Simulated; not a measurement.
## RbNO3 under changes of volume

One of the cells (19.061 Å³/atom); the others are scaled copies at fixed shape and fractional positions:

```
Rb O N
1.0
     2.81972    1.62797    3.46027
    -2.81972    1.62797    3.46027
     0.00000   -3.25594    3.46027
Rb O N
1 3 1
Direct
  0.50509 0.50509 0.50509
  0.09510 0.09510 0.70556
  0.70556 0.09510 0.09510
  0.09510 0.70556 0.09510
  0.96626 0.96626 0.96626
```

The cell comes from a database or a generator and needn't be the stable form of this composition.

* Program: an electronic-structure code
* Functional: PBE
* Potentials or basis: built-in PAW
* Cutoff: 420 eV (not typed: the program's choice for these potentials)
* k mesh: 6 × 6 × 6
* Occupations: fermi-dirac, width 0.05 eV
* Spin: no spin polarisation

| volume (Å³/atom) | energy over the lowest point (meV/atom) | pressure (GPa) | gap on the mesh (eV) | largest force (eV/Å) |
| --- | --- | --- | --- | --- |
| 17.917 | ? | ? | ? | ? |
| 18.298 | 6.15 | 2.8 | 3.16 | 0.821 |
| 18.680 | 1.30 | 1.3 | 3.11 | 0.266 |
| 19.061 | 0.00 | -0.1 | 3.06 | 0.255 |
| 19.442 | 1.89 | -1.4 | 3.01 | 0.734 |
| 19.823 | 6.64 | -2.6 | 2.96 | 1.181 |
| 20.205 | 13.96 | -3.6 | 2.92 | 1.596 |

Question: What does the run at 17.917 Å³/atom give?

Answer: Energy over the lowest point 14.89 meV/atom; pressure 4.6 GPa; gap on the mesh 3.21 eV; largest force 1.420 eV/Å.

Worked out: A Birch-Murnaghan fit of order 3 (a polynomial in V^(-2/3)) to the other rows has its minimum at 19.02 Å³/atom with B0 = V·E''(V) = 68 GPa and B' = 4.4 at fixed shape and positions, which overstates the stiffness. It gives 14.96 meV/atom at 17.917 Å³/atom, against the run's 14.89, and -dE/dV = 4.6 GPa, against 4.6. A straight line through the other rows of the gap, of slope -2.45 eV per unit of ln V (its deformation potential), extrapolates to 3.21 eV, against the run's 3.21.

Energies are extrapolated to zero smearing.

Caveats: forces of over 1 eV/Å show positions far from the minimum, so gaps and moduli don't describe the material at rest (some runs).

A mesh can miss the band edges. Spin-orbit coupling on Rb is left out.

Timing: 7 timed runs behind this (PBE single point; inputs of 5 atoms) needed 2.1 to 3.2 s of wall time each (median 2.4 s), on 2 threads of AMD EPYC 7B13 (Zen 3). Launch command: `dft run input.yaml --threads 2 --pin off --max-ram 5120MiB --backend cpu --events-out ev --progress --plain --runs-dir out`. The hosts were shared, and the program was a development build.
